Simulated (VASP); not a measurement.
Wanted: the native input for a VASP 6.6.1 run.

```yaml
Task: single point
Functional: PBEsol
Potentials_or_basis: VASP PAW PBE potentials, release 64 (Ag, Br)
Cutoff: 520 eV
k_mesh: 6 × 6 × 6
Occupations: gaussian, width 0.1 eV
Spin: no spin polarisation
Dipole_correction: no
Further_INCAR_settings: ALGO = Fast; EDIFF = 1e-07; NBANDS = 16
```

The structure of AgBr lies in POSCAR:

```
AgBr
1.0
    0.0000000000      3.1198963400      3.1198963400
    3.1198963400      0.0000000000      3.1198963400
    3.1198963400      3.1198963400      0.0000000000
Ag Br
1 1
Direct
    0.0000000000      0.0000000000      0.0000000000
    0.7500000000      0.7500000000      0.7500000000
```

Measurements of this composition are mostly on another form, of space group No. 225.

One way to write it, as run:

INCAR

```
  PREC = Accurate
  ENCUT = 520
  EDIFF = 1E-7
  ISMEAR = 0
  SIGMA = 0.1
  LREAL = F
  LASPH = T
  NELM = 60
  ALGO = Fast
  ISIF = 2
  LWAVE = F
  LCHARG = F
  GGA = PS
  NBANDS = 16
```

KPOINTS

```
regular mesh
0
Gamma
  6 6 6
```

Potentials or basis: VASP PAW PBE potentials, release 64 (Ag, Br).

Launch:

```console
$ cat potpaw_PBE.64/Ag/POTCAR potpaw_PBE.64/Br/POTCAR > POTCAR
$ mpirun -np 1 vasp_std > vasp.out
```

Results of the run:

The pressure is -1.6 GPa. The band gap on the k mesh is 0.95 eV, direct.

Caveat: the PAW data sets were made with another functional, which shifts forces and pressure a little.

Run time: 33 s on 1 thread of Intel(R) Xeon(R) Platinum 8488C (Sapphire Rapids), with other jobs on the host, peak memory 0.2 GiB.
